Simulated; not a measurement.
Structure from Materials Project entry mp-615 (possibly hypothetical), not relaxed further.

A run on YMg: DFT, r2SCAN, all-electron LAPW, scalar-relativistic. The input:

```yaml
crystal:
  lattice:
    - [3.80857661, 0.0, 0.0]
    - [0.0, 3.80857661, 0.0]
    - [0.0, 0.0, 3.80857661]
  atoms:
    - { symbol: "Y", position: [0.0, 0.0, 0.0] }
    - { symbol: Mg, position: [0.5, 0.5, 0.5] }
kpoints:
  mp_grid: { grid: [9, 9, 9] }
scf:
  occupations: { method: fermi_dirac, width: 0.08 }
hamiltonian:
  xc: r2scan
  pseudopotentials:
    kind: all_electron
    lapw: { basis_error: 0.00025, muffin_tin_radii: { "Y": 1.847, Mg: 1.847 } }
output:
  forces: true
  stress: true
  eigenvalues: true
```

Task: Is the run sound, and if not, why?

Result: No. The program refused the input. The typed spheres overlap: twice 1.847 Å exceeds the shortest distance, 3.298 Å; smaller radii, or none typed, cure it. It says:
```
Error: `kind: all_electron` solves this crystal on LAPW (the input types lapw, or this build lists no dataset of some species for it), and no LAPW basis is found for it: the given muffin-tin radii of Mg and Y, or the smallest supported ones, add up to 3.694 Å, and 3.298 Å are free between these atoms; give smaller radii, or leave one out; where each species has a listed dataset, leave lapw and dirac_shells out and run without spin–orbit coupling, or set another kind (and leave the keys of all_electron out)
```
 The same cell converged in the base run, which differs by not having this change: all sphere radii typed as 1.847 A.
